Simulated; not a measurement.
Predict the output of the script below (Python API).

Script `pdos_mgcd.py`:
```python
"""Projected density of states of MgCd."""

import logging
import sys

import dft as az
import numpy as np

logging.basicConfig(stream=sys.stdout, format="[%(levelname)s] %(message)s")
log = logging.getLogger("run")
log.setLevel(logging.INFO)

crystal = (
    az.Lattice.from_parameters(3.214575, 5.085839, 5.217453, alpha=90.0, beta=90.0, gamma=90.0)
    .atom("Mg", (0.0, 0.0, 0.09360162))
    .atom("Mg", (0.5, 0.5, 0.90639838))
    .atom("Cd", (0.5, 0.0, 0.59949908))
    .atom("Cd", (0.0, 0.5, 0.40050092))
)

job = (
    crystal.calculation()
    .functional("PBEsol")
    .basis(420)
    .kpoints(spacing=0.26)
    .occupations("cold")
    .scf(extra_bands=14)
    .density_of_states(projected=True, energy_step=0.1)
)
try:
    out = job.run()
except az.NonConvergedError as error:
    sys.exit(f"no convergence: {error}")
except az.RefusalError as error:
    sys.exit(f"input refused: {error}")
summary = out.report

dos = out.density_of_states()
energy = np.asarray(dos.energies_ev) - dos.fermi_ev
curves = {}
for site in out.projected_density_of_states().sites:
    for shell in site.shells:
        weight = sum(np.sum(curve.g_bin_mean_per_ev, axis=0) for curve in shell.curves)
        name = f"{site.species} {shell.label}"
        curves[name] = curves.get(name, 0) + weight

step = energy[1] - energy[0]
windows = [(-6, -3), (-3, 0), (0, 6)]
print("states by shell in windows of E - E_F (eV):", windows)
for name, g in curves.items():
    print(f"{name:8s}", " ".join(f"{step * g[(energy >= a) & (energy < b)].sum():8.3f}" for a, b in windows))
filled = (energy < 0) & (energy > -6)
for name, g in curves.items():
    if g[filled].sum() * step > 0.5:
        log.info(f"centre of {name}: {np.average(energy[filled], weights=g[filled]):.2f} eV")
```

`python pdos_mgcd.py` gives:
```text
states by shell in windows of E - E_F (eV): [(-6, -3), (-3, 0), (0, 6)]
Mg 2S       0.001    0.001    0.001
Mg 3S       1.115    1.124    1.064
Mg 2P       0.000    0.000    0.000
Cd 4S       0.001    0.002    0.002
Cd 5S       1.473    0.878    0.756
Cd 4P       0.005    0.002    0.001
Cd 4D       0.083    0.053    0.042
[INFO] centre of Mg 3S: -3.00 eV
[INFO] centre of Cd 5S: -3.43 eV
```

Notes:
- For a metal this k-point mesh is coarse: on a finer one energies can move by several to tens of meV an atom and pressures by half a GPa or more, differences at one mesh by less.
- The structure comes from a database of computed cells and needn't be a stable or known phase.
- Curves are summed over the cell's atoms. Only shells that the potentials hold have channels, so projections don't add up to the total, least of all where a shell is missing (p of most metals); heights and places of peaks move with the mesh.
- The computed bands are complete only to about 8.9 eV above the Fermi level; beyond that the density of states is undercounted.
- A band centre counts only the states inside the window taken.
- Hardware and time: 8.1 s on 1 thread of Arm Neoverse V1 (shared host), peak memory 0.45 GiB.
